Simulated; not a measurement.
**ZrMo$_{2}$: reading a single point**

```
CELL_PARAMETERS angstrom
0.00000 3.82296 3.82296
3.82296 0.00000 3.82296
3.82296 3.82296 0.00000
ATOMIC_POSITIONS crystal
Zr 0.00000 0.00000 0.00000
Zr 0.25000 0.25000 0.25000
Mo 0.62500 0.62500 0.62500
Mo 0.12500 0.62500 0.62500
Mo 0.62500 0.62500 0.12500
Mo 0.62500 0.12500 0.62500
```

Method: PBE, non-collinear spin; PAW, plane waves to 420 eV, 8×8×8 Γ-centred mesh, fermi-dirac occupations (width 0.0981 eV), atoms fixed.

The state carries no moments; the state need not be the lowest.

(1) Is it stable against the elements?

(2) Is there a gap?

(3) What do density and ELF say about some of the short contacts?

(4) How is the charge shared?

Origin: a database entry at a rescaled volume.

Results:

(1) -0.14 eV an atom against the elements' usual phases (free molecules for gases, crystals otherwise, with no correction for O₂ or N₂), so it is bound against them; other compounds may still compete. Relaxing would lower it.

(2) It is a metal, with about 3.3 states/eV a cell as the mean within 0.25 eV of the Fermi level, mostly Mo d (55 %) and Zr d (29 %).

(3) Mo–Mo at 2.70 Å: least valence density 0.39 e/Å³ and ELF 0.27 there. Zr–Mo at 3.17 Å: least valence density 0.20 e/Å³ and ELF 0.25 there. Zr–Zr at 3.31 Å: least valence density 0.14 e/Å³ and ELF 0.16 there. These are pseudo-fields; inside the PAW spheres they differ from the all-electron ones.

(4) Bader charges in e: Zr +1.28, Mo -0.64. In the mean Zr gives up most and Mo takes most.

Time and hardware: the run behind this (6 atoms in its input) took 12 min of wall time on 2 threads (processor not recorded). The program was a development build.
